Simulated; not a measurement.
The system is NdSb.

```
Nd Sb
1.0
     0.00000    3.16900    3.16900
     3.16900    0.00000    3.16900
     3.16900    3.16900    0.00000
Nd Sb
1 1
Cartesian
  0.0000 0.0000 0.0000
  3.1690 3.1690 3.1690
```

A run of the program on this cell left the log below. Logs are shortened: lines on timing, memory, paths and dates and some standing lists are left out, and cuts for length are marked.

```text
Warning: where this run starts from atoms, the 4f shell of Nd (site 0, from 0) starts with a moment of 3.13 μB, by Hund's first rule and in the place of the 3.00 μB that the deck gives it, the electrons of either spin spread evenly over its orbitals. The first iterations hold it so, then one of them chooses the order of the orbitals in the run's own bands; that SCF has its whole band count from the start. To start from spheres of the given moment, with no order chosen, type scf.initial_density.shell_occupations: []
Warning: RAYON_NUM_THREADS=2 ignored (pool sized by the plan → 2); use --threads N
scf.n_extra_bands = 6 over 15 filled bands (N_el = 29.0): the run solves 21 bands
Engine: dft, aarch64-unknown-linux-gnu
Pseudopotentials: kind: paw
Pseudopotential: Nd, paw, valence charge 14, recommended cutoff 420 eV (normal), Nd.paw
Pseudopotential: Sb, paw, valence charge 15, recommended cutoff 420 eV (normal), Sb.paw
Functional definition: unnamed
  exchange = pbe_x
  correlation = 0
Crystal: 2 atoms, lattice volume = 63.650 Å³
Basis set: ecut = 420 eV, 1243 PW (Γ), exchange–correlation on 60×60×60 points (8 copies of the dense FFT grid, shifted against one another)
Bands: 21, of which v1, the nominal top of the filled ones, is band 15 counted from 1 (14 counted from 0)
Symmetry: 48 space group operations
Space group: Fm-3m (ITA 225), of the structure as read, at distance tolerance 4.0e-5 Å
Magnetic group: BNS 225.116 (UNI 1618), of the structure as read, at distance tolerance 4.0e-5 Å
k-points: 20 of 343
Non-local potential: Nd, projectors of the file, l = 0: 3, l = 1: 2, l = 2: 2, l = 3: 3
Non-local potential: Sb, projectors of the file, l = 0: 2, l = 1: 2, l = 2: 2, l = 3: 2
PAW form: soft (Blöchl's): semilocal exchange-correlation on the pseudo side does not see the compensation charge
PAW frozen core: Nd, regenerated for the run's functional, and the local potential with it (the file was generated under x = pbe(κ = 0.804, μ = 0.2195149727645171), c = pbe(β = 0.06672455060314922))
PAW frozen core: Sb, regenerated for the run's functional, and the local potential with it (the file was generated under x = pbe(κ = 0.804, μ = 0.2195149727645171), c = pbe(β = 0.06672455060314922))
PAW one-centre angular grid: Nd, 590 points (default); XC on 64 Gauss nodes
PAW one-centre angular grid: Sb, 590 points (default); XC on 64 Gauss nodes
Initial density: superposition of atomic densities (chi_scale 0.1, normalization cell, long waves kept (reshape's long-wave potential 0.00 eV rms))
Initial wavefunctions: pseudopotential atomic-orbital guess
Functional: x = pbe(κ = 0.804, μ = 0.2195149727645171), c = none
[... 25 lines left out ...]
NSCF: frozen V_eff on 142 k-points
SCF converged after 16 iterations
Magnetization: 3.0659 μB (16.0329 up, 12.9671 down)
Absolute magnetization: 3.3345 μB (∫|ρ↑−ρ↓|, with the PAW one-centre terms)
Spin contamination: 0.0628 ħ² per cell (⟨S²⟩ above its minimum at these occupations)
Per-site moments (μB) at R_I (Å): [(3.153901506803723, 1.3072124999999999), (-0.10239346276947328, 1.3072124999999999)]
Free energy (F): -13651.401260 eV
Harris-Foulkes:  -13651.401260 eV  (|F-HF|=2.12e-8)
Internal energy: -13651.391524 eV  (E = F + TS)
E sigma→0 (E₀):  -13651.396392 eV
Entropy (-TS):   -0.009736 eV (-4.868 meV/atom)
Fermi energy:    11.976603 eV
--- Per-component energies (eV) ---
  E_band       = -133.618301
  E_kinetic    = 568.532014
  E_local      = -2378.013802  (includes V_loc(G=0)·N_el)
  E_nonlocal   = 403.676550
  E_hartree    = 1043.762659
  E_xc         = -332.569480
  E_vxc        = -309.001941  (∫ρ·V_xc dr)
  E_paw        = -10244.490557  (= ΣΔE_a)
  E_vpaw       = -506.340178  (= ΣTr[D̂ρ^β])
  E_aug_tail   = -0.000001  (compensation charges beyond the density's cutoff)
  E_ewald      = -2712.616421
  E_core_change = 0.327513  (= ΣΔE_core)
  E_smearing   = -0.009736  (= −TS)
  E_closure    = 0.000000  (closes the sum)
  Σ components = -13651.401260   (vs F -13651.401260, Δ=0.00e0)
--- Forces (eV/Å), atoms counted from 1 ---
  atom   1  Nd    -0.00000000     0.00000000     0.00000000
  atom   2  Sb     0.00000000    -0.00000000    -0.00000000
  max |Σ_I F_I| component: 7.70e-29 eV/Å
--- Stress (GPa, compression-positive) ---
       11.170299      -0.000000       0.000000
       -0.000000      11.170299       0.000000
       -0.000000       0.000000      11.170299
  P = ⅓ Tr σ = 11.1703 GPa (111.703 kbar)
--- Band table (eV; the first three rows and the last of 40) ---
  k-point 0 ↑: bands = ["-25.3847", "-15.3169", "-15.3169", "-15.2858", "-15.2858", "-15.2858", "-6.5028", "-6.5028", "-6.5028", "2.8898", "11.2519", "11.2519", "11.2519", "11.5994", "11.5994", "11.5994", "12.5506", "13.4336", "13.4336", "13.4336", "13.8237"]
  k-point 1 ↑: bands = ["-25.3827", "-15.3176", "-15.3176", "-15.2857", "-15.2854", "-15.2854", "-6.5475", "-6.5025", "-6.5025", "3.1036", "11.1160", "11.2313", "11.2313", "11.2527", "11.4171", "11.4171", "12.4724", "12.6829", "12.7546", "12.7546", "13.7900"]
  k-point 2 ↑: bands = ["-25.3783", "-15.3193", "-15.3193", "-15.2854", "-15.2844", "-15.2844", "-6.6449", "-6.5018", "-6.5018", "3.6434", "9.8143", "10.9102", "10.9102", "11.1943", "11.1943", "11.2546", "12.2308", "12.3289", "12.3289", "12.6285", "14.4756"]
  k-point 19 ↓: bands = ["-23.7559", "-15.3401", "-15.3348", "-15.3079", "-15.3067", "-15.3047", "-5.4298", "-5.4292", "-5.3385", "3.8744", "10.0710", "10.5541", "10.8256", "13.6560", "13.7393", "13.8557", "13.9687", "14.1884", "14.3324", "14.5626", "15.1291"]
```

Task: Write the input and the command behind it.

Result: Band structure with exchange-only PBE, collinear spin, ferromagnetic start. The files as run (others can give the same):

input.yaml
```yaml
crystal:
  lattice:
    - [0.0, 3.169, 3.169]
    - [3.169, 0.0, 3.169]
    - [3.169, 3.169, 0.0]
  atoms:
    - { symbol: Nd, position: [0.0, 0.0, 0.0], spin: 3.0 }
    - { symbol: Sb, position: [0.5, 0.5, 0.5] }
hamiltonian:
  xc: { exchange: pbe, correlation: none }
  pseudopotentials: { kind: paw }
magnetization:
  spin_polarized: true
kpoints:
  mp_grid: { grid: [7, 7, 7] }
  band_path:
    path:
      - [[0.0, 0.0, 0.0], [0.5, 0.0, 0.5], [0.5, 0.25, 0.75], [0.375, 0.375, 0.75], [0.0, 0.0, 0.0], [0.5, 0.5, 0.5], [0.625, 0.25, 0.625], [0.5, 0.25, 0.75], [0.5, 0.5, 0.5], [0.375, 0.375, 0.75]]
      - [[0.625, 0.25, 0.625], [0.5, 0.0, 0.5]]
    npoints: 14
scf:
  occupations: { method: fermi_dirac, width: 0.05 }
  n_extra_bands: 6
output:
  forces: true
  stress: true
  eigenvalues: true
  fatbands: false
  write_density: true
  write_potential: true
  elf: true
  volumetric_format: npy
```

Potentials or basis: built-in PAW.
Run with:
```console
$ dft run input.yaml --threads 2 --pin off --max-ram 5120MiB --backend cpu --events-out ev --progress --plain --runs-dir out
```

Caveat: the magnetic or orbital state may not be the lowest; spin-orbit coupling is left out, which moves the levels of the heavy elements; without U or exact exchange the f levels are misplaced, which can close gaps and shift moments and volumes; the PAW data sets come from PBE, with cores solved anew for the run's functional, which leaves a small shift of forces and pressure.

Cost: the run behind this (2 atoms in its input) took 7.5 s (wall time) on 2 threads of Arm Neoverse V2, with a peak memory of 0.44 GiB. The host was shared with other jobs. The program was a development build.
